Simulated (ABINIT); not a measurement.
Crystal: InTe.

```xyz
2
Lattice="3.8824 0.0000 0.0000 0.0000 3.8824 0.0000 0.0000 0.0000 3.8824" Properties=species:S:1:pos:R:3 pbc="T T T"
Te    1.9412    1.9412    1.9412
In    0.0000    0.0000    0.0000
```

The cell comes from a database or a generator and needn't be the stable form of this composition.

Base run:

```yaml
Program: ABINIT 10.8.3 (patched build)
Functional: LDA
Potentials_or_basis: JTH PAW PBE v2.0
Cutoff: 707 eV
k_mesh: 7 × 7 × 7
Occupations: fermi-dirac, width 0.05 eV
Spin: no spin polarisation
```

Its results: band gap on the k mesh none (metal or under the smearing width); pressure -4.0 GPa.

Task: The run is repeated on the same cell with these changes: functional from LDA to PW91. What comes out?

Result: Band gap on the k mesh none (metal or under the smearing width); pressure -0.1 GPa.

PW91 binds less tightly than LDA, so the same cell stands under more pressure.

Caveats: the PAW data sets were made with another functional, which shifts forces and pressure a little.

Wall time of the runs with 2 atoms in the input: LDA single point, 27 s; PW91 single point, 35 s. They ran on one thread of Arm Neoverse N1. Launch command: `abinit run.abi > log 2>&1`. The times give a sense of scale, and aren't a controlled comparison. The hosts were shared with other jobs, which can slow a run.
